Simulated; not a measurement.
A plane-wave DFT run (scalar-relativistic PAW potentials unless the input names others): input and command.

```yaml
crystal:
  lattice:
    - [3.1487275715, 0.0379862631, 0.0483322397]
    - [-1.5414667168, 2.7010987547, 0.0213490028]
    - [0.075907655, 0.0825417629, 4.7948255261]
  atoms:
    - { symbol: Li, position: [0.3343618522, 0.6640976843, 0.3864836276] }
    - { symbol: Li, position: [0.6663068673, 0.3460801769, 0.8767505632] }
    - { symbol: F, position: [0.3296724452, 0.6568358671, 0.9942348099] }
    - { symbol: F, position: [0.6696588352, 0.3329862717, 0.4925269993] }
basis:
  ecutwfc: 420
kpoints:
  mp_grid: { grid: [9, 9, 6] }
hamiltonian:
  xc: pbesol
scf:
  occupations: { method: gaussian, width: 0.02 }
  mixing_beta: 400
  max_iter: 50
output:
  forces: true
  eigenvalues: true
  stress: true
```

```bash
dft run input.yaml --threads 1 --pin off --max-ram 1331MiB --backend cpu --events-out ev --progress --plain --runs-dir out
```

Q: What will the program do with this input?

A: The program refuses it, because of a keyword of another program (scf.mixing_beta: not typed → 400). Without that key it is accepted.

Abridged log:
```
Error: YAML parse error: error: line 19 column 3: unknown field `mixing_beta`, expected one of max_iter, algorithm, n_extra_bands, self_checks, convergence, lower_state_search, omitted_lower_state_checks, lower_solution_reach, mixing, occupations, eigensolver, initial_density, exx
  --> <input>:19:3
   |
17 | scf:
18 |   occupations: { method: gaussian, width: 0.02 }
19 |   mixing_beta: 400
   |   ^ unknown field `mixing_beta`, expected one of max_iter, algorithm, n_extra_bands, self_checks, convergence, lower_state_search, omitted_lower_state_checks, lower_solution_reach, mixing, occupations, eigensolver, initial_density, exx
20 |   max_iter: 50
21 | output:
   |
```